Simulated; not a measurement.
Crystal: MoP.

```
Mo P
1.0
     3.22300    0.00000    0.00000
    -1.61150    2.79120    0.00000
     0.00000    0.00000    3.19100
Mo P
1 1
Direct
  0.00761 0.00548 0.99854
  0.33599 0.66967 0.50122
```

The cell isn't the ideal one: atoms moved at random, drawn with an rms of 0.02 Å.

- Program: an electronic-structure code
- Task: relaxation of the atoms
- Functional: PBE
- Dispersion: D3(BJ)
- Potentials or basis: all-electron PAW datasets made for the crystal
- k mesh: 8 × 8 × 6
- Occupations: methfessel-paxton, width 0.025 eV
- Spin: collinear spin, ferromagnetic start
- Starting moments: [1.0, 0.0] μB
- Hubbard terms: Mo d U = 8 eV

At the start: volume 14.35 Å³/atom.

**Question.** Where does the relaxation end?

**Answer.** Over 5 steps the energy falls by 133.2 meV/atom; space group P-6m2 (No. 187, to 0.05 Å); moment 2.92 μB per cell.

The path:
```
step  energy change (eV)  largest force (eV/Å)
   1              0.0000                0.1881
   2             -0.0014                0.0573
   3             -0.0015                0.0005
   4             -0.0015                0.0004
   5             -0.2664                0.0005
```

Final structure:
```
Mo P
1.0
     3.22300    0.00000    0.00000
    -1.61150    2.79120    0.00000
     0.00000    0.00000    3.19100
Mo P
1 1
Direct
  0.00514 0.00424 0.99987
  0.33846 0.67090 0.49989
```

Caveat: the program listed the state as in doubt; the k mesh is thin for a metal, which can move the energy by tens of meV per atom; pairwise dispersion overbinds metals, which lowers pressure and volume; the U is typed as a test and isn't derived for this compound.

Run time: the PBE+D3(BJ)+U relaxation behind this (2 atoms in its input) took 3.2 min (wall time) on one thread of Intel Xeon 6975P-C (Granite Rapids), with a peak memory of 0.74 GiB. Launch command: `dft run input.yaml --threads 1 --pin off --max-ram 2560MiB --backend cpu --events-out ev --progress --plain --runs-dir out`. The host was shared with other jobs. The program was a development build.
